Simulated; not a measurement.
Li$_{3}$TaO$_{4}$: random displacements

All numbers below come from DFT PBEsol, scalar-relativistic, plane waves, PAW. Settings: plane waves to 420 eV, k-mesh 10×10×10 (Γ-centred), Gaussian smearing 0.05 eV. Spin–orbit coupling is left out, which matters for the heavy elements here. No spin polarisation. Energies are free energies at this smearing, counted from the undisturbed cell; pressure is positive in compression.

The starting cell (as given, not relaxed at this level, and it needn't be the usual structure):

```
Li Ta O
1.0
    -2.06480    2.06480    4.35898
     2.06480   -2.06480    4.35898
     2.06480    2.06480   -4.35898
Li Ta O
3 1 4
Direct
  0.50000 0.50000 0.00000
  0.25000 0.75000 0.50000
  0.75000 0.25000 0.50000
  0.00000 0.00000 0.00000
  0.00000 0.50000 0.50000
  0.77786 0.77786 0.00000
  0.50000 0.00000 0.50000
  0.22214 0.22214 0.00000
```

The atoms are displaced (Å, in the unstrained cell):

```
atom ux uy uz
 Li1   0.178   0.262   0.115
 Li2   0.037  -0.062  -0.193
 Li3  -0.075   0.129  -0.152
 Ta4   0.107  -0.112  -0.115
  O5   0.091   0.050   0.159
  O6  -0.257  -0.056  -0.118
  O7  -0.037  -0.143   0.046
  O8  -0.044  -0.067   0.257
```

The cell is not strained.

**Question.** What are the energy change, the stress and the forces?

**Answer.** ΔE = 254.7 meV/atom; stress (xx, yy, zz, yz, xz, xy; compression positive) (-6.87, -8.17, -23.95, -2.39, -1.73, 0.31) GPa; gap on the mesh 0.61 eV.
| atom | Fx (eV/Å) | Fy | Fz |
| --- | --- | --- | --- |
| Li1 | -0.67 | -1.82 | -0.32 |
| Li2 | -0.23 | 0.26 | 1.06 |
| Li3 | 0.21 | -0.69 | 0.38 |
| Ta4 | -0.65 | 1.36 | 0.50 |
| O5 | -1.26 | -0.84 | -1.30 |
| O6 | 1.97 | -0.04 | 2.99 |
| O7 | 0.74 | 1.65 | -0.26 |
| O8 | -0.11 | 0.12 | -3.05 |

Cost: 1 run of about 1.6 core-minutes, on Arm Neoverse V2 (shared hosts).